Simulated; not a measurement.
# InP: the change of pressure and energy less free atoms with volume per atom

Results calculated with an electronic-structure code, not measured. Periodic Kohn-Sham DFT of a crystal at fixed atoms; pressure and stress are positive in compression; the energy is the free energy less that of spherical unpolarised free atoms; site moments are those in the method's own spheres, positive along +z.

Cell of the first row (space group Fm-3m, No. 225):
```
CELL_PARAMETERS angstrom
0.00000 2.79670 2.79670
2.79670 0.00000 2.79670
2.79670 2.79670 0.00000
ATOMIC_POSITIONS crystal
In 0.00000 0.00000 0.00000
P 0.50000 0.50000 0.50000
```

Settings of every row: method all-electron LAPW; functional PBEsol; relativity scalar; k mesh 11x11x11; filling fermi-dirac; smearing width 0.03 eV; basis error target 0.25 meV/atom; nucleus gaussian.

Atom start moment: 0 on all atoms.

| row | volume per atom (Å³) | pressure (GPa) | energy less free atoms (eV/atom) |
| --- | --- | --- | --- |
| 1 | 21.875 | -5.234 | -4.3593 |
| 2 | 21.887 | -5.265 | -4.3589 |
| 3 | 22.34 | -6.387 | -4.3424 |
| 4 | 22.573 | -6.895 | -4.3327 |
| 5 | 22.806 | ? | ? |
| 6 | 23.271 | -8.229 | -4.2997 |
| 7 | 23.504 | -8.621 | -4.2874 |
| 8 | 23.737 | -8.985 | -4.2747 |
| 9 | 23.969 | -9.324 | -4.2614 |
| 10 | 24.202 | -9.639 | -4.2476 |
| 11 | 24.667 | -10.201 | -4.2187 |

Question: what pressure and energy less free atoms should row 5 give?

Worked fit of pressure. Take u = (V_r/V)^(2/3) − 1 with V_r = 23.388 Å³ an atom, which is twice the finite (Eulerian) strain; such expansions in the strain, on which the Birch-Murnaghan equation of state is built, carry the rest volume and the bulk modulus. The shown rows have u = 0.04559, 0.04521, 0.03103, 0.02393, 0.00335, -0.00329, -0.00983, -0.01623, -0.02255, -0.03487. Least squares give pressure = −8.4334 + 58.339 × u + 235.35 × u² + 523 × u³ GPa; a parabola predicts inner rows, each left out in turn, worse (root mean square 0.01 against 0.0054 GPa). The rows lie off it by 0.001, 0.002, -0.006, 0.000, 0.006, 0.002, 0.000, -0.004, -0.004, 0.003 (root mean square 0.0035 GPa). The withheld row has u = 0.01694, so the fit gives −8.4334 + 58.339 × (0.01694) + 235.35 × (0.01694)² + 523 × (0.01694)³ = -7.375 GPa.

The calculation gave -7.36 GPa. The fit lies 0.015 GPa (0.3 % of the column's range) below it; its largest miss of a shown row is 0.006 GPa.

Worked fit of energy less free atoms. Take u = (V_r/V)^(2/3) − 1 with V_r = 23.388 Å³ an atom, which is twice the finite (Eulerian) strain; such expansions in the strain, on which the Birch-Murnaghan equation of state is built, carry the rest volume and the bulk modulus. The shown rows have u = 0.04559, 0.04521, 0.03103, 0.02393, 0.00335, -0.00329, -0.00983, -0.01623, -0.02255, -0.03487. Least squares give energy less free atoms = −4.29363 − 1.8424 × u + 8.807 × u² eV/atom; a straight line predicts inner rows, each left out in turn, worse (root mean square 0.0051 against 5.4e-05 eV/atom). The rows lie off it by 0.0000, 0.0000, -0.0001, 0.0000, 0.0000, 0.0001, 0.0000, 0.0000, 0.0000, 0.0000. The withheld row has u = 0.01694, so the fit gives −4.29363 − 1.8424 × (0.01694) + 8.807 × (0.01694)² = -4.3223 eV/atom.

The calculation gave -4.3224 eV/atom. The fit lies 0.0001 eV/atom (0.071 % of the column's range) above it, one unit of the last digit.

Time and hardware: 10 timed runs behind this (inputs of 2 atoms) took 12 to 21 s of wall time each (median 15 s), on one thread of Arm Neoverse V1. Launch command: `dft run input.yaml --threads 1 --pin off --max-ram 3072MiB --backend cpu --events-out ev --progress --plain --runs-dir out`. The hosts were shared, and the program was a development build.
